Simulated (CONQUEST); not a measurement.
Pd:

```
Pd
1.0
     2.75277    0.00000    0.00000
     0.00000    2.75277    0.00000
     0.00000    0.00000    3.89300
Pd
2
Direct
  0.00000 0.00000 0.00000
  0.50000 0.50000 0.50000
```

- Program: CONQUEST 1.3
- Task: single point
- Functional: PBE
- Potentials or basis: PseudoDojo NC PBE, SZP, grid cutoff 120 Ha
- k mesh: 8 × 8 × 6
- Occupations: fermi-dirac, width 0.05 eV
- Spin: no spin polarisation

On this cell: pressure 14.6 GPa; largest force zero by symmetry; band gap on the k mesh none (metal or under the smearing width).

The same run follows on a disturbed copy (atoms of the box moved at random, drawn with an rms of 0.05 Å):

```xyz
2
Lattice="2.7528 0.0000 0.0000 0.0000 2.7528 0.0000 0.0000 0.0000 3.8930" Properties=species:S:1:pos:R:3 pbc="T T T"
Pd   -0.0708   -0.0295   -0.0134
Pd    1.3592    1.3780    1.9656
```

Q: What does the disturbed cell give?

A: The energy (extrapolated to zero smearing) moves by +8.4 meV/atom; pressure 14.8 GPa; largest force 0.529 eV/Å; band gap on the k mesh none (metal or under the smearing width).

Forces on the atoms (eV/Å):
```
Pd   0.296  0.170  0.395
Pd  -0.308 -0.176 -0.392
```

Caveats: the atomic basis is small; the basis of atomic orbitals isn't converged, which shifts pressures, moduli and gaps; the box holds several primitive cells, so bands are folded and the points are those of the box's own zone (some runs); the run breaks the cell's symmetry a little (some runs).

Run times: of two timed runs behind this (PBE single point), the shorter took 25 s of wall time and the longer 28 s, on one thread of Intel Xeon 6975P-C (Granite Rapids). Launch command: `Conquest`. The hosts were shared with other jobs.
